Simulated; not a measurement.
Before relaxation, 1 Cl a cell, anchor, over a top H site (AlN, P6_3mc (No. 186), (1 0 0) face):

```
CELL_PARAMETERS angstrom
6.21883 0.00000 0.00000
0.00000 4.97878 0.00000
0.00000 0.00000 28.85717
ATOMIC_POSITIONS crystal
Al 0.50000 0.99844 0.35907
Al 0.00000 0.99844 0.35907
N 0.50000 0.61656 0.35907
N 0.00000 0.61656 0.35907
Al 0.75000 0.49844 0.39018
Al 0.25000 0.49844 0.39018
N 0.75000 0.11656 0.39018
N 0.25000 0.11656 0.39018
Al 0.75000 0.99844 0.45239
Al 0.25000 0.99844 0.45239
N 0.75000 0.61656 0.45239
N 0.25000 0.61656 0.45239
Al 0.99996 0.49818 0.48391
Al 0.49996 0.49818 0.48391
N 0.00007 0.11630 0.48380
N 0.50007 0.11630 0.48380
Al 0.00003 0.99417 0.54557
Al 0.50003 0.99417 0.54557
N 0.99975 0.61550 0.54609
N 0.49975 0.61550 0.54609
Al 0.25021 0.50299 0.57839
Al 0.75021 0.50299 0.57839
N 0.24996 0.12131 0.57545
N 0.74996 0.12131 0.57545
O 0.48563 0.12342 0.30221
O 0.98563 0.12342 0.30221
H 0.61887 0.11452 0.28463
H 0.11887 0.11452 0.28463
H 0.49783 0.53025 0.32655
H 0.99783 0.53025 0.32655
O 0.26444 0.62577 0.63517
O 0.76444 0.62577 0.63517
H 0.13077 0.62042 0.65265
H 0.63077 0.62042 0.65265
H 0.25185 0.03688 0.60818
H 0.75185 0.03688 0.60818
Cl 0.63077 0.62042 0.72507
```

These are results of an electronic-structure code, DFT PBE+D3(BJ), scalar-relativistic, plane waves, PAW, not measurements. Cutoff 420 eV; k points 3×3×1 on the computed 37-atom cell (Γ-centred); Gaussian smearing, width 0.05 eV; collinear spin. The cell repeats along c with a dipole correction in the vacuum.

Atoms 1, 2, 3, 4, 5, 6, 7, 8, 9, 10, 11, 12 (counted from 1) are held. The cell is fixed. Force threshold 0.04 eV/Å.

**Question.** Where does it end?

**Answer.** The energy falls by 0.739 eV in 19 steps, to:

```yaml
crystal:
  lattice:
    - [6.21883, 0.00000, 0.00000]
    - [0.00000, 4.97878, 0.00000]
    - [0.00000, 0.00000, 28.85717]
  atoms:
    - { symbol: Al, position: [0.50000, 0.99844, 0.35907] }
    - { symbol: Al, position: [0.00000, 0.99844, 0.35907] }
    - { symbol: N, position: [0.50000, 0.61656, 0.35907] }
    - { symbol: N, position: [0.00000, 0.61656, 0.35907] }
    - { symbol: Al, position: [0.75000, 0.49844, 0.39018] }
    - { symbol: Al, position: [0.25000, 0.49844, 0.39018] }
    - { symbol: N, position: [0.75000, 0.11656, 0.39018] }
    - { symbol: N, position: [0.25000, 0.11656, 0.39018] }
    - { symbol: Al, position: [0.75000, 0.99844, 0.45239] }
    - { symbol: Al, position: [0.25000, 0.99844, 0.45239] }
    - { symbol: N, position: [0.75000, 0.61656, 0.45239] }
    - { symbol: N, position: [0.25000, 0.61656, 0.45239] }
    - { symbol: Al, position: [0.00031, 0.49826, 0.48411] }
    - { symbol: Al, position: [0.49977, 0.49739, 0.48350] }
    - { symbol: N, position: [0.00015, 0.11605, 0.48399] }
    - { symbol: N, position: [0.49990, 0.11612, 0.48370] }
    - { symbol: Al, position: [0.00023, 0.99479, 0.54592] }
    - { symbol: Al, position: [0.49921, 0.99348, 0.54553] }
    - { symbol: N, position: [0.00093, 0.61585, 0.54680] }
    - { symbol: N, position: [0.49941, 0.61558, 0.54520] }
    - { symbol: Al, position: [0.25294, 0.50160, 0.57860] }
    - { symbol: Al, position: [0.74859, 0.50108, 0.57719] }
    - { symbol: N, position: [0.25009, 0.12067, 0.57564] }
    - { symbol: N, position: [0.74882, 0.12148, 0.57495] }
    - { symbol: O, position: [0.48565, 0.12304, 0.30219] }
    - { symbol: O, position: [0.98548, 0.12283, 0.30217] }
    - { symbol: H, position: [0.61907, 0.11466, 0.28464] }
    - { symbol: H, position: [0.11881, 0.11448, 0.28460] }
    - { symbol: H, position: [0.49766, 0.53029, 0.32654] }
    - { symbol: H, position: [0.99764, 0.53066, 0.32652] }
    - { symbol: O, position: [0.29375, 0.62784, 0.63463] }
    - { symbol: O, position: [0.72907, 0.63657, 0.63423] }
    - { symbol: H, position: [0.19419, 0.56577, 0.65861] }
    - { symbol: H, position: [0.57935, 0.62495, 0.64651] }
    - { symbol: H, position: [0.25020, 0.04144, 0.60876] }
    - { symbol: H, position: [0.75452, 0.05559, 0.60895] }
    - { symbol: Cl, position: [0.90530, 0.30107, 0.67956] }
```

The end is the local minimum or symmetric point that this start leads to. The slab is only 6.3 Å thick, so the energy isn't converged with thickness.

Cost: 1 run of about 55 core-minutes, on Arm Neoverse V2 (shared hosts).